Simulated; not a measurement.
# MoPd: energy from the work of forces and stress

```xyz
2
Lattice="2.7939 0.0000 0.0000 -1.3969 2.4196 0.0000 0.0000 0.0000 4.5664" Properties=species:S:1:pos:R:3 pbc="T T T"
Mo    1.3969    0.8065    2.2832
Pd    0.0000    1.6131    0.0000
```

Method: DFT PBE, scalar-relativistic, plane waves, PAW.

Cutoff 420 eV; k points 18×18×10 on the computed 2-atom cell (Γ-centred); Gaussian smearing, width 0.10 eV; no spin polarisation.

At the start the stress (GPa, compression positive, xx yy zz yz xz xy) is -2.67 -2.67 -0.40 0.00 0.00 0.00 and all forces are under 0.005 eV/Å. Each variant moves atoms by u and then strains the cell by ε, so an atom ends at (r + u)(1 + ε); shears are tensor components, each standing twice in ε. The starting volume is 30.87 Å³.

Variant 1: strain (xx yy zz yz xz xy, %) 4.31 4.31 -4.69 0.00 0.00 0.00. There the stress is -14.03 -14.03 6.46 0.00 0.00 0.00 GPa.

Variant 2: strain (xx yy zz yz xz xy, %) 4.88 4.88 -1.12 0.00 0.00 0.00. There the stress is -20.19 -20.19 -7.56 0.00 0.00 0.00 GPa.

Variant 3: strain (xx yy zz yz xz xy, %) 2.41 2.41 -0.59 0.00 0.00 0.00. There the stress is -12.85 -12.85 -3.78 0.00 0.00 0.00 GPa.

Variant 4: strain (xx yy zz yz xz xy, %) 5.48 5.48 2.48 0.00 0.00 0.00. There the stress is -24.49 -24.49 -17.91 0.00 0.00 0.00 GPa.

Question: Estimate each change of free energy from forces and stresses by the trapezoid rule along the path (r + tu)(1 + tε), t from 0 to 1, and compare with the computed change.

Answer: The derivative of the energy along the path is −F·u(1 + tε) for the atoms and −V σ(1 + tε)⁻¹ : ε for the cell, with F, σ and V taken at t (σ positive in compression; 1 eV/Å³ = 160.2 GPa). Averaging t = 0 and t = 1 gives, in meV per atom:
```tsv
variant	work on atoms	work on cell	sum	computed
1	0.0	83.9	83.9	92.5
2	0.0	106.3	106.3	115.4
3	0.0	35.3	35.3	36.5
4	0.0	178.2	178.2	192.9
```

The rule is exact for a quadratic energy surface and overshoots a term ct³ by c/2, so the difference between the last two columns measures the net anharmonic part along the path (terms of opposite sign can cancel, and the finite basis adds a little): 3 to 9 % here.

Cost: 5 timed runs behind this (PBE single point; inputs of 2 atoms) took 18 to 24 s of wall time each (median 19 s), on one thread (processor not recorded). The program was a development build.
